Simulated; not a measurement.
## LiF with oxygen replacing F, one structure, two calculations

Cell: a supercell of LiF (rock salt type, Fm-3m) built from a structure deposited in the COD, with the ions relaxed around the defect (PBE).

```cif
data_Li27OF26
_symmetry_space_group_name_H-M 'Fm-3m'
_symmetry_Int_Tables_number 225
_cell_length_a 12.0840
_cell_length_b 12.0840
_cell_length_c 12.0840
_cell_angle_alpha 90.000
_cell_angle_beta 90.000
_cell_angle_gamma 90.000
loop_
_atom_site_label
_atom_site_type_symbol
_atom_site_symmetry_multiplicity
_atom_site_Wyckoff_symbol
_atom_site_fract_x
_atom_site_fract_y
_atom_site_fract_z
Li1 Li 32 f 0.3345 0.8345 0.8345
Li2 Li 24 e 0.5000 0.0000 0.8458
Li6 Li 48 h 0.8331 0.1669 0.0000
Li27 Li 4 a 0.0000 0.5000 0.5000
O O 4 b 0.5000 0.0000 0.0000
F29 F 48 i 0.6696 0.1696 0.0000
F32 F 32 f 0.8333 0.1667 0.1667
F42 F 24 e 0.0000 0.5000 0.3338
```

One atom of each set is listed; the run and its k-mesh use a cell of 54 atoms with edges of 8.54, 8.54, 8.54 Å.

First run. Level of theory: DFT, PBE, plane waves and PAW, scalar-relativistic, 420 eV cutoff, Γ-centred 3×3×3 k-points, Fermi–Dirac smearing 0.01 eV, cell charge -1.

```json
{"site": "Li2", "V_zz (10²¹ V/m²)": "-0.29", "η": "0.00"}
{"site": "Li6", "V_zz (10²¹ V/m²)": "0.026", "η": "0.12"}
{"site": "O", "V_zz (10²¹ V/m²)": "0.00", "η": "–"}
{"site": "F29", "V_zz (10²¹ V/m²)": "0.60", "η": "0.93"}
{"site": "F32", "V_zz (10²¹ V/m²)": "0.12", "η": "0.00"}
{"site": "F42", "V_zz (10²¹ V/m²)": "-0.27", "η": "0.00"}
```

Second run. The same atoms and settings, except that the functional is r2SCAN and the cutoff is 500 eV.

(1) Given the first result, estimate the second.

## Answers

(1) 

```csv
site,V_zz,η,change of V_zz
Li2,-0.29,0.00,0.00
Li6,0.026,0.08,0.00
O,0.00,–,0.00
F29,-0.64,0.94,–
F32,0.13,0.00,+0.01
F42,-0.26,0.00,+0.01
```

The largest change of V_zz along a kept axis is on F42, from -0.27 to -0.26. On F29 the largest principal value lies along another axis in the second run, so the two V_zz can't be compared directly. Other sites with |V_zz| of 0.02 or less aren't listed.

The defect repeats with the cell of 54 atoms, so it feels its images: sites between two images don't show the values beside a lone defect, and zeros or small values of η there can come from the images' arrangement. The relaxation keeps the site symmetry m-3m of the start, so the impurity can't leave its site; a start off the site could end lower. A uniform background compensates the cell's charge. With these PAW files V_zz is typically within 2 to 3 % of all-electron values, but misses above 10 % occur on Li.

Run times: of two timed runs behind this (inputs of 54 atoms), the shorter took 49 s of wall time and the longer 65 s, on one thread of Intel Xeon 6975P-C (Granite Rapids). Launch command: `dft run input.yaml --threads 1 --pin off --max-ram 3072MiB --backend cpu --events-out ev --progress --plain --runs-dir out`. The hosts were shared with other jobs. The program was a development build.
